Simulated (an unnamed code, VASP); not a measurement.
# InAs in two plane-wave programs, part 2 of 2

One calculation is typed for both programs; each brings its own data sets. How far apart do they land? The cell is taken from a series of runs on this material, whose earlier steps may have relaxed, scaled, displaced or heated it; both programs get it as it stands.

VASP 6.6.1 and the unnamed code.

So far: The starting structure; VASP: zone-centre phonons, LDA.

## (3) the unnamed code: zone-centre phonons, LDA

Level of this step: the unnamed code beside VASP: Kohn-Sham DFT, plane waves, LDA (unnamed code).

The unnamed code runs on its PAW soft_1 files.

The same cell, functional (in two slightly different forms), mesh and smearing now go to the unnamed code, which takes its cutoff from its data sets.

File input.yaml:

```yaml
crystal:
  lattice:
    - [0.06044468, 3.0729834461, 2.9429616123]
    - [3.0729834461, 0.06044468, 2.9429616123]
    - [3.1334281261, 3.1334281261, 0.0]
  atoms:
    - { symbol: As, position: [0.7533836598, 0.7533836598, 0.7466163402] }
    - { symbol: In, position: [-0.0033836598, -0.0033836598, 0.0033836598] }
kpoints:
  mp_grid: { grid: [12, 12, 12] }
hamiltonian:
  xc: lda
  pseudopotentials: { kind: paw, paw: { folder: soft_1 }, xc_functional: pbe }
scf:
  occupations: { method: methfessel_paxton, width: 0.2 }
output:
  eigenvalues: true
phonons:
  method: dfpt
```

The run is started by

```bash
> dft run input.yaml --threads 4 --pin off --max-ram 10240MiB --backend cpu --events-out ev --progress --plain --runs-dir out
```

Numbers of over 12 decimals in the logs are rounded to 6 here.

The log of the run:

```text
zone centre: on kpoints.mp_grid the ground state, and the responses unless they are solved on pairs of k-points, stand on 476 of the mesh's 1728 k-points, reduced under 2 symmetry operations, with k and −k counted as one. Each operation leaves every solved displacement unchanged or reverses it
Engine: dft, x86_64-unknown-linux-gnu
Pseudopotentials: kind: paw
Pseudopotential: As, paw, valence charge 15, recommended cutoff 420 eV (normal), soft_1/As.paw
Pseudopotential: In, paw, valence charge 13, recommended cutoff 420 eV (normal), soft_1/In.paw
Functional definition: SPW92
  exchange = slater_x
  correlation = pw_c
Crystal: 2 atoms, lattice volume = 55.561 Å³
Basis set: ecut = 420 eV, 1081 PW (Γ), exchange–correlation on 60×60×60 points (8 copies of the dense FFT grid, shifted against one another)
Bands: 18, of which v1, the nominal top of the filled ones, is band 14 counted from 1 (13 counted from 0)
Symmetry: 4 space group operations
k-points: 476 of 1728 (irreducible under 2 space group operations, time reversal used)
Non-local potential: As, projectors of the file, l = 0: 2, l = 1: 2, l = 2: 3, l = 3: 1
Non-local potential: In, projectors of the file, l = 0: 2, l = 1: 2, l = 2: 2, l = 3: 1
PAW form: soft (Blöchl's): semilocal exchange-correlation on the pseudo side does not see the compensation charge
PAW frozen core: As, regenerated for the run's functional, and the local potential with it (the file was generated under x = pbe(κ = 0.804, μ = 0.219515), c = pbe(β = 0.066725))
PAW frozen core: In, regenerated for the run's functional, and the local potential with it (the file was generated under x = pbe(κ = 0.804, μ = 0.219515), c = pbe(β = 0.066725))
PAW one-centre angular grid: As, 590 points (default); XC on 64 Gauss nodes
PAW one-centre angular grid: In, 590 points (default); XC on 64 Gauss nodes
Initial density: superposition of atomic densities (chi_scale 0.1, normalization cell, long waves kept (reshape's long-wave potential 0.00 eV rms))
Initial wavefunctions: pseudopotential atomic-orbital guess
Functional: x = slater, c = lda
SCF iter   1: F=—  HF=-10231.408347 eV  |F-HF|=—  |Δ(HF+E_count)|=         —  Δρ=2.76e-2  dr2=3.76e-1  ethr=3.10e-3  ⟨swp⟩=5.2  Hψ=43745  notcnv=0
preconditioner: auto → Kerker (q_TF=auto, 2.434 Å⁻¹)  [metal: Δε(μ)=0.095 eV  Ē_g=14.630 eV  σ=0.200 eV  W_gap=0.39  n_scr=14 (ndim 8)  ℏωp=21.1 eV  f_vac=0.008  D(μ)=0.04/eV (n_scr^D=0)]
SCF iter   2: F=—  HF=-10231.333887 eV  |F-HF|=—  |Δ(HF+E_count)|=   7.45e-2  S|Δr|=    0.00e0  Δρ=1.74e-2  dr2=1.69e-1  ethr=1.34e-3  ⟨swp⟩=2.0  Hψ=14040  notcnv=0
SCF iter   3: F=—  HF=-10231.283731 eV  |F-HF|=—  |Δ(HF+E_count)|=   5.02e-2  S|Δr|=    0.00e0  Δρ=3.19e-3  dr2=1.08e-2  ethr=6.05e-4  ⟨swp⟩=2.9  Hψ=12267  notcnv=0
SCF iter   4: F=—  HF=-10231.282616 eV  |F-HF|=—  |Δ(HF+E_count)|=   1.12e-3  S|Δr|=    0.00e0  Δρ=1.29e-3  dr2=2.08e-3  ethr=3.87e-5  ⟨swp⟩=2.0  Hψ=12766  notcnv=0
SCF iter   5: F=—  HF=-10231.282612 eV  |F-HF|=—  |Δ(HF+E_count)|=   3.44e-6  S|Δr|=    0.00e0  Δρ=3.64e-4  dr2=1.06e-4  ethr=7.43e-6  ⟨swp⟩=3.0  Hψ=15445  notcnv=0
SCF iter   6: F=—  HF=-10231.282641 eV  |F-HF|=—  |Δ(HF+E_count)|=   2.88e-5  S|Δr|=    0.00e0  Δρ=1.50e-4  dr2=1.57e-5  ethr=3.78e-7  ⟨swp⟩=2.0  Hψ=15233  notcnv=0
SCF iter   7: F=—  HF=-10231.282609 eV  |F-HF|=—  |Δ(HF+E_count)|=   3.19e-5  S|Δr|=    0.00e0  Δρ=4.34e-5  dr2=8.76e-7  ethr=5.62e-8  ⟨swp⟩=2.0  Hψ=15233  notcnv=0
SCF iter   8: F=—  HF=-10231.282610 eV  |F-HF|=—  |Δ(HF+E_count)|=   3.32e-7  S|Δr|=    0.00e0  Δρ=9.56e-6  dr2=6.59e-8  ethr=3.13e-9  ⟨swp⟩=3.0  Hψ=15247  notcnv=0
SCF iter   9: F=—  HF=-10231.282610 eV  |F-HF|=—  |Δ(HF+E_count)|=   1.89e-8  S|Δr|=    0.00e0  Δρ=3.21e-6  dr2=1.20e-8  ethr=2.35e-10  ⟨swp⟩=2.0  Hψ=15213  notcnv=0
SCF iter  10: F=—  HF=-10231.282610 eV  |F-HF|=—  |Δ(HF+E_count)|=   2.18e-9  S|Δr|=    0.00e0  Δρ=1.02e-6  dr2=9.90e-10  ethr=4.28e-11  ⟨swp⟩=2.0  Hψ=9406  notcnv=0
SCF iter  11: F=—  HF=-10231.282610 eV  |F-HF|=—  |Δ(HF+E_count)|=  1.31e-10  S|Δr|=    0.00e0  Δρ=2.59e-7  dr2=3.67e-11  ethr=3.53e-12  ⟨swp⟩=2.0  Hψ=9857  notcnv=0
SCF iter  12: F=-10231.282610 eV  HF=-10231.282610 eV  |F-HF|=0.00e0  |Δ(HF+E_count)|=  2.55e-11  S|Δr|=    0.00e0  Δρ=9.16e-8  dr2=6.00e-12  ethr=1.00e-12  ⟨swp⟩=5.9  Hψ=36713  notcnv=0
SCF 1 converged in 12 iterations: F = -10231.282610 eV  dr2 = 6.00e-12
  greatest PAW one-centre occupation: 0.999 electrons in one spin orbital (limit 2), on the As atom at site 0 (counted from 0), in its partial waves of l = 2
DFPT response loops at Γ: preconditioner auto → Kerker (q_TF=auto, 2.434 Å⁻¹) (partly filled bands, converged f_vac=0.087); β = 1.00, the filter's whole step (`scf.mixing.beta` (0.50) is not read by the response loops under this deck's `scf.mixing.preconditioner`; to damp them name `kerker` or `kerker_dos`, under which they read `scf.mixing.beta`, and type it under 1.00, their step now; both keys bind the ground state too); Broyden in place of MSR1
SCF converged after 12 iterations
Stability not checked: this state was not tested for a lower state beside it, because cold or Methfessel-Paxton smearing, or corrected tetrahedra, fill the levels in a way that the test cannot read (fill_not_monotonic; see scf.lower_state_search)
Free energy (F): -10231.282610 eV
Harris-Foulkes:  -10231.282610 eV  (|F-HF|=0.00e0)
Internal energy: -10231.283009 eV  (E = F + TS)
E sigma→0 (E₀):  -10231.282710 eV
Entropy (-TS):   0.000399 eV (0.200 meV/atom)
Fermi energy:    7.385226 eV
Step filling:    the computed levels leave a gap of 0.0719 eV = 0.4 smearing widths at the electron count; against every level under it full and every level over it empty, smearing changes F+E_penalty+E_count by +0.176 meV and its σ→0 estimate by +0.076 meV
--- Per-component energies (eV) ---
  E_band       = -328.755539
  E_kinetic    = 318.059849
  E_local      = -3490.920245  (includes V_loc(G=0)·N_el)
  E_nonlocal   = -59.485738
  E_hartree    = 1732.614546
  E_xc         = -212.151671
  E_vxc        = -164.441859  (∫ρ·V_xc dr)
  E_paw        = -6001.792102  (= ΣΔE_a)
  E_vpaw       = -397.196736  (= ΣTr[D̂ρ^β])
  E_aug_tail   = 0.000082  (compensation charges beyond the density's cutoff)
  E_ewald      = -2519.967494
  E_core_change = 2.359764  (= ΣΔE_core)
  E_smearing   = 0.000399  (= −TS)
  E_closure    = 0.000000  (closes the sum)
  Σ components = -10231.282610   (vs F -10231.282610, Δ=0.00e0)
--- Band table (eV; the first three rows and the last of 476) ---
  k-point 0: bands = [... 10 lower, -4.6060, 6.7866, 7.1142, 7.3470, 7.4189, 10.9931, 11.1027, 11.3545]
  k-point 1: bands = [... 10 lower, -4.5362, 5.8134, 7.2351, 7.2529, 7.9594, 11.0287, 11.2427, 11.4725]
  k-point 2: bands = [... 10 lower, -4.3348, 4.6039, 7.0224, 7.0478, 8.4206, 11.2514, 11.7112, 11.7280]
  k-point 475: bands = [... 10 lower, -2.5350, 1.5579, 4.6341, 5.0155, 8.4496, 9.1571, 16.3200, 16.4656]
--- Phonons (Γ-DFPT): 4 representative perturbations + reference, on 476 of 1728 k-points (Σ response iterations 12) ---
  k mesh reduced under 2 symmetry operations, with k and −k counted as one. Each operation leaves every solved displacement unchanged or reverses it
  ASR residual: 3.955e-5 → 0.000e0 eV/Å²; symmetrization residual: 2.183e-5 eV/Å²
  ASR residual per site (eV/Å²): 1.86e-5 3.96e-5
  Γ frequencies (cm⁻¹): 0.00 0.00 0.00 205.80 207.96 213.36
  non-analytic LO–TO correction: not included (Born effective charges unavailable; polar crystals: no LO–TO splitting at Γ)
```

It took 2.7 min on 4 threads of Intel Xeon at 2.50GHz (Skylake/Cascade Lake), shared host; peak memory 1.5 GiB.

## (4) Comparison

Known differences besides the potentials themselves: the data sets hold 28 valence electrons in the unnamed code (on its PAW soft_1 files) and 18 in VASP; the cutoff is 420 eV in the unnamed code and 500 eV in VASP; VASP's log shows a relativistic correction to its local exchange, the unnamed code's none. Total energies have different zeros and are not compared.

Compared:

```csv
quantity,unnamed code,VASP,difference
optical mode 1 (cm⁻¹),205.8,206.8,-0.50 %
optical mode 2 (cm⁻¹),208.0,208.7,-0.34 %
optical mode 3 (cm⁻¹),213.4,214.4,-0.51 %
```

Modes are paired by rising frequency, not by their patterns, so a pair may set unlike modes beside each other; they are those without the splitting of longitudinal modes.

## (5) Summary of results

| Quantity | Value |
| --- | --- |
| r.m.s. difference of the optical zone-centre modes, each program's sorted by frequency (zone-centre phonons, LDA) | 0.95 cm⁻¹ |
| difference in optical mode 3 (zone-centre phonons, LDA) | -0.5 % |

**Reading.** The r.m.s. difference of the optical zone-centre modes, each program's sorted by frequency is 0.95 cm⁻¹ (zone-centre phonons, LDA). The data sets hold unlike numbers of valence electrons (28 in the unnamed code and 18 in VASP), so part of the differences may come from the potentials. Among the rows given in per cent, the largest difference of the zone-centre phonons, LDA pair is in optical mode 3, -0.5 %. How closely two codes agree says nothing of how well the functional describes the real material.

[Lines on the potential files, build, host, timing and source positions are cut from VASP's logs without a mark.]

[Logs are printed without paths, hosts, clocks, repeated set-up lines and the standing remarks that a program may print on its own settings, such as how far it seeks lower states.]

[Hosts, paths, dates, database ids (printed as entryN), source tags and the programs' standing remarks are cut or masked in the printed files.]

[VASP runs that did not converge can be left out without a line of their own.]
